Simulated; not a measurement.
# CrBr2: the effect of functional

CrBr2:

```xyz
3
Lattice="3.8181 -1.8670 0.0000 3.8181 1.8670 0.0000 -0.7411 0.0000 6.5928" Properties=species:S:1:pos:R:3 pbc="T T T"
Br    2.1367    0.0000    5.0551
Br    4.7584    0.0000    1.5376
Cr    0.0000    0.0000    0.0000
```

The cell is a database's computed one.

The cell isn't the ideal one: volume scaled by 1.06.

Alike in all runs:

- Program: an electronic-structure code
- Task: single point
- Potentials or basis: all-electron LAPW, scalar-relativistic
- Cutoff: 238 eV (chosen from the basis error)
- Basis error allowed: 0.002 eV/atom
- k mesh: 8 × 8 × 4
- Occupations: fermi-dirac, width 0.05 eV
- Spin: collinear spin, ferromagnetic start
- Starting moments: [0.0, 0.0, 3.0] μB

```tsv
functional	gap on the mesh (eV)	pressure (GPa)	largest force (eV/Å)
LDA	0.29	-5.6	0.90
PBEsol	0.43	-4.0	0.73
r2SCAN	?	?	?
```

**Question.** What does the run with functional r2SCAN give?

**Answer.** gap on the mesh 1.12 eV; pressure -2.6 GPa; largest force 0.47 eV/Å.

Caveats: this functional lacks dispersion, which binds the layers, so the pressure and a relaxed spacing across them are unreliable (some runs).

A k mesh can miss the band edges.

Wall times with 3 atoms in the input: PBEsol single point, 30 s; LDA single point, 37 s; r2SCAN single point, 46 s. They ran on 4 threads of Intel Xeon Platinum 8259CL (Skylake/Cascade Lake). The times give a sense of scale, and aren't a controlled comparison. The hosts were shared, so the times are rough. The program was a development build.
